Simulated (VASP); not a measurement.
The system is NiTe (Imgreite).

```xyz
4
Lattice="3.9570 0.0000 0.0000 -1.9785 3.4269 0.0000 0.0000 0.0000 5.3540" Properties=species:S:1:pos:R:3 pbc="T T T"
Te    1.9785    1.1423    4.0155
Te    0.0000    2.2846    1.3385
Ni    0.0000    0.0000    2.6770
Ni    0.0000    0.0000    0.0000
```

```yaml
Program: VASP 6.6.1
Task: relaxation of cell and atoms
Functional: BLYP
Potentials_or_basis: VASP PAW PBE potentials, release 64 (Te, Ni)
Cutoff: 600 eV
k_mesh: 8 × 8 × 5
Occupations: gaussian, width 0.05 eV
Spin: collinear spin, ferromagnetic start
Starting_moments: "[0.0, 0.0, 1.0, 1.0] μB"
```

At the start: pressure 10.8 GPa; volume 18.15 Å³/atom.

Task: Where does the relaxation end?

Result: Over 13 steps the energy falls by 61.7 meV/atom and the volume is 20.16 Å³/atom (+11.1 %); space group P6_3/mmc (No. 194, to 0.05 Å); moment 0.00 μB per cell.

Step by step:
| step | energy change (eV) | largest force (eV/Å) | pressure (GPa) | volume (Å³) |
| --- | --- | --- | --- | --- |
| 1 | 0.0000 | 0.0000 | 10.84 | 72.60 |
| 2 | -0.1637 | 0.0000 | -4.35 | 86.28 |
| 3 | -0.2467 | 0.0000 | -0.01 | 80.67 |
| 4 | -0.2467 | 0.0000 | -0.12 | 80.84 |
| 5 | -0.2468 | 0.0000 | -0.16 | 80.68 |
| 6 | -0.2462 | 0.0000 | 0.44 | 80.20 |
| 7 | -0.2468 | 0.0000 | 0.17 | 80.51 |
| 8 | -0.2468 | 0.0000 | 0.17 | 80.57 |
| 9 | -0.2468 | 0.0000 | 0.12 | 80.62 |
| 10 | -0.2468 | 0.0000 | 0.04 | 80.65 |
| 11 | -0.2468 | 0.0000 | -0.02 | 80.64 |
| 12 | -0.2468 | 0.0000 | -0.01 | 80.63 |
| 13 | -0.2469 | 0.0000 | 0.03 | 80.64 |

Final structure:
```yaml
crystal:
  lattice:
    - [4.11060, 0.00000, 0.00000]
    - [-2.05530, 3.55989, 0.00000]
    - [0.00000, 0.00000, 5.51080]
  atoms:
    - { symbol: Te, position: [0.66667, 0.33333, 0.75000] }
    - { symbol: Te, position: [0.33333, 0.66667, 0.25000] }
    - { symbol: Ni, position: [0.00000, 0.00000, 0.50000] }
    - { symbol: Ni, position: [0.00000, 0.00000, 0.00000] }
```

Caveat: the PAW data sets were made with another functional, which shifts forces and pressure a little; the volume moved by +11 % from the deposited cell, more than functionals usually miss.

The BLYP cell relaxation behind this (4 atoms in its input) took 9.6 min of wall time on one MPI rank of Intel Xeon Platinum 8488C (Sapphire Rapids). The host was shared, so the time is rough.
